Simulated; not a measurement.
**LaIrGe3 (I4mm): equation of state**

The task here is to estimate one member of a computed series from the others.

Method: DFT r²SCAN, scalar-relativistic, plane waves, PAW.

## The structure to begin with

Symmetry: I4mm, No. 107, tetragonal system. The conventional cell has a = 4.449 Å, b = 4.449 Å, c = 10.094 Å, α = 90.00°, β = 90.00°, γ = 90.00°. La (site symmetry 4mm) is surrounded by 12 Ge at 3.24 to 3.47 Å and 5 Ir at 3.43 to 3.54 Å. Around Ge (site symmetry 2mm) lie 2 Ir at 2.46 Å and 2 Ge at 2.74 Å. Ge (site symmetry 4mm) is surrounded by 1 Ir at 2.41 Å and 4 Ge at 2.74 Å. Around Ir (site symmetry 4mm) lie 5 Ge at 2.41 to 2.46 Å.

Structure file:

```cif
data_structure
_symmetry_space_group_name_H-M 'P 1'
_symmetry_Int_Tables_number 1
_cell_length_a 5.9470
_cell_length_b 5.9470
_cell_length_c 5.9470
_cell_angle_alpha 136.067
_cell_angle_beta 136.067
_cell_angle_gamma 63.876
_cell_volume 99.90
loop_
_atom_site_label
_atom_site_type_symbol
_atom_site_fract_x
_atom_site_fract_y
_atom_site_fract_z
_atom_site_occupancy
La1 La 0.57862 0.57862 0.00000 1
Ge1 Ge 0.34252 0.84252 0.50000 1
Ge2 Ge 0.84252 0.34252 0.50000 1
Ge3 Ge 0.00045 0.00045 0.00000 1
Ir1 Ir 0.23893 0.23893 0.00000 1
```

This cell comes from an earlier session at r²SCAN: 19.980 Å³/atom at 0.03 GPa, on a 12×12×12 mesh.

Volume factors to run: 0.980, 1.020, 0.960, 1.040.

Set-up of the first run:

Input file input.yaml:

```yaml
crystal:
  lattice:
    - [-2.2096319537, 2.2096319537, 5.0128921344]
    - [2.2096319537, -2.2096319537, 5.0128921344]
    - [2.2096319537, 2.2096319537, -5.0128921344]
  atoms:
    - { symbol: La, position: [0.578615084, 0.578615084, 0.0] }
    - { symbol: Ge, position: [0.3425178596, 0.8425178596, 0.5] }
    - { symbol: Ge, position: [0.8425178596, 0.3425178596, 0.5] }
    - { symbol: Ge, position: [0.0004531431, 0.0004531431, 0.0] }
    - { symbol: Ir, position: [0.2389335438, 0.2389335438, 0.0] }
basis:
  ecutwfc: 500
  ecutrho_ratio: 4
kpoints:
  mp_grid: { grid: [12, 12, 12] }
hamiltonian:
  xc: r2scan
scf:
  occupations: { method: gaussian, width: 0.05 }
output:
  forces: true
  stress: true
  eigenvalues: true
relax:
  f_tol: 0.01
  max_steps: 40
  cell: { stress_tol: 0.1, fix: [volume] }
```

The run is started by

```sh
$ dft run input.yaml --threads 4 --pin off --max-ram 10240MiB --backend cpu --events-out ev --progress --plain --runs-dir out
```

Among the steps run: Scaling the volume by 0.980; Volume × 1.020; Scaling the volume by 0.960; Volume × 1.040.

One of the session's tables, all rows but one given; the rest of the session is left out.

It belongs to the step «The fit». 

```
volume (Å³/atom)  energy (meV/atom)  pressure (GPa)
          19.181              12.29            5.08
          19.580               2.99            2.41
          19.980               0.00            0.03
          20.379                  ?               ?
          20.779              10.26           -3.97
```

Q: Estimate the row for volume (Å³/atom) = 20.379 from the others.

Worked estimate for «energy (meV/atom)». A straight line through the neighbours (19.980, 0.00) and (20.779, 10.26) gives 0.00 + (10.26 − 0.00) × (20.379 − 19.980) / (20.779 − 19.980) = 5.12; a parabola fitted to 3 rows on both sides gives 2.42.

As computed: energy (meV/atom): 2.64; pressure (GPa): -2.09. In «energy (meV/atom)» the line misses by +2.48 and the parabola by -0.22.

Wall-clock times with 5 atoms in the input, where recorded: r2SCAN fixed-volume relaxation (4 runs), 2.1 to 2.4 min each; r2SCAN single point, 2.6 min. They ran on 4 threads of Arm Neoverse V2. Each time covers all that its run computed. The hosts were shared, and the program was a development build.
